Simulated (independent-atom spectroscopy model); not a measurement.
## TbTe₂: neutron scattering length density

Material: TbTe₂, density 7.795 g/cm³ (from a DFT-relaxed cell). Calculated from tabulated bound coherent scattering lengths (real part) and cross sections, with absorption scaled as 1/v; nuclear scattering only.

Wavelength 4.75 Å.

```
Scattering length density                                : 2.12 × 10⁻⁶ Å⁻²
Critical q                                               : 0.0103 Å⁻¹
Absorption coefficient                                   : 0.982 cm⁻¹
Incoherent coefficient                                   : 0.00209 cm⁻¹
N × coherent cross section (no crystal structure)        : 0.173 cm⁻¹
1/e length, absorption and incoherent                    : 10.2 mm
X-ray scattering length density at Cu Kα (rₑNΣf₁, Henke) : 51.0 × 10⁻⁶ Å⁻²
```
